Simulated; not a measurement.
## A series in volume scale on GaN

Results calculated with an electronic-structure code, not measured. Periodic Kohn-Sham DFT of a crystal at fixed atoms, scaled to volume_scale times the given cell; pressure positive in compression, energy less spherical unpolarised free atoms, largest_vzz the field gradient of largest size among the nuclei.

The cell before it is scaled or strained (space group Fm-3m, No. 225):
```
cell vectors (Å)
   0.0000     1.9925     1.9925
   1.9925     0.0000     1.9925
   1.9925     1.9925     0.0000
atoms (fractions of the cell vectors)
Ga  0.50000  0.50000  0.50000
N   0.00000  0.00000  0.00000
```

Settings of every row: method all-electron PAW; functional PBE; relativity scalar; k mesh 13x13x13; filling fermi-dirac; smearing width 0.02 eV; nucleus gaussian.

Atom start moment: 0 on all atoms.

Limits: all rows lie far from zero pressure; cell far from its zero-pressure volume.

| row | volume scale | V (Å³/atom) | pressure (GPa) |
| --- | --- | --- | --- |
| 1 | 0.94 | 7.436 | 103.028 |
| 2 | 0.9405 | 7.44 | 102.703 |
| 3 | 0.96 | 7.594 | 90.617 |
| 4 | 0.98 | 7.752 | 79.333 |
| 5 | 0.99 | 7.831 | ? |
| 6 | 1 | 7.91 | 69.073 |
| 7 | 1.01 | 7.989 | 64.295 |
| 8 | 1.02 | 8.069 | 59.736 |
| 9 | 1.04 | 8.227 | 51.229 |
| 10 | 1.06 | 8.385 | 43.477 |

Question: what pressure should row 5 give?

Worked fit of pressure. Take u = (V_r/V)^(2/3) − 1 with V_r = 7.91 Å³ an atom, which is twice the finite (Eulerian) strain; such expansions in the strain, on which the Birch-Murnaghan equation of state is built, carry the rest volume and the bulk modulus. The shown rows have u = 0.04206, 0.04168, 0.02755, 0.01354, 0, -0.0066, -0.01318, -0.02586, -0.03813. Least squares give pressure = 69.0864 + 735.479 × u + 1696.17 × u² GPa; a straight line predicts inner rows, each left out in turn, worse (root mean square 1.1 against 0.034 GPa). The rows lie off it by 0.007, 0.015, -0.019, -0.023, -0.013, -0.011, 0.049, 0.028, -0.032 (root mean square 0.025 GPa). The withheld row has u = 0.00671, so the fit gives 69.0864 + 735.479 × (0.00671) + 1696.17 × (0.00671)² = 74.098 GPa.

The calculation gave 74.082 GPa. The fit lies 0.016 GPa (0.027 % of the column's range) above it; its largest miss of a shown row is 0.049 GPa.

Run times: 10 timed runs behind this (inputs of 2 atoms) took 14 to 27 s of wall time each (median 19 s), on one thread of Intel Xeon Platinum 8175M (Skylake/Cascade Lake). Launch command: `dft run input.yaml --threads 1 --pin off --max-ram 3072MiB --backend cpu --events-out ev --progress --plain --runs-dir out`. The hosts were shared, and the program was a development build.
